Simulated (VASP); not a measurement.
The system is TiAs.

```
CELL_PARAMETERS angstrom
3.65000 0.00000 0.00000
-1.82500 3.16099 0.00000
0.00000 0.00000 12.30000
ATOMIC_POSITIONS crystal
As 0.66667 0.33333 0.25000
As 0.33333 0.66667 0.75000
As 0.00000 0.00000 0.50000
As 0.00000 0.00000 0.00000
Ti 0.66667 0.33333 0.87500
Ti 0.33333 0.66667 0.37500
Ti 0.66667 0.33333 0.62500
Ti 0.33333 0.66667 0.12500
```

| Item | Value |
| --- | --- |
| Program | VASP 6.6.1 |
| Task | single point |
| Functional | PBE |
| Potentials or basis | VASP PAW PBE potentials, release 64 (As, Ti_sv) |
| Cutoff | 520 eV |
| k mesh | 8 × 8 × 3 |
| Occupations | fermi-dirac, width 0.05 eV |
| Spin | no spin polarisation |

On this cell: pressure -1.2 GPa; largest force 0.899 eV/Å; band gap on the k mesh none (metal or under the smearing width).

The same run follows on a disturbed copy (atoms moved at random, drawn with an rms of 0.05 Å):

```
As Ti
1.0
     3.65000    0.00000    0.00000
    -1.82500    3.16099    0.00000
     0.00000    0.00000   12.30000
As Ti
4 4
Direct
  0.66209 0.32794 0.25152
  0.32994 0.66828 0.75022
  0.99782 0.01122 0.50084
  0.98616 0.99773 0.99872
  0.67058 0.33171 0.87324
  0.33038 0.66071 0.37682
  0.67779 0.32802 0.62563
  0.33300 0.66736 0.12117
```

Question: What changes?

Answer: The energy (extrapolated to zero smearing) moves by +4.1 meV/atom; pressure -1.1 GPa; largest force 1.164 eV/Å; band gap on the k mesh none (metal or under the smearing width).

Forces in eV/Å, atoms in the order of the input:
```
As   0.005  0.082 -0.287
As   0.315 -0.085 -0.073
As   0.471 -0.498  0.036
As   0.474  0.046 -0.062
Ti  -0.336  0.020  1.080
Ti  -0.159  0.250  0.706
Ti  -0.560  0.300 -0.976
Ti  -0.210 -0.115 -0.425
```

Stress tensor (GPa, compression positive):
```
-1.03  0.19 -0.05
 0.19 -0.73 -0.01
-0.05 -0.01 -1.50
```

Time and hardware: of two timed runs behind this (PBE single point; inputs of 8 atoms), the shorter needed 92 s of wall time and the longer 9.2 min, on one MPI rank of Intel Xeon Platinum 8488C (Sapphire Rapids). Launch command: `mpirun -np 1 vasp_std > vasp.out`. The hosts were shared with other jobs.
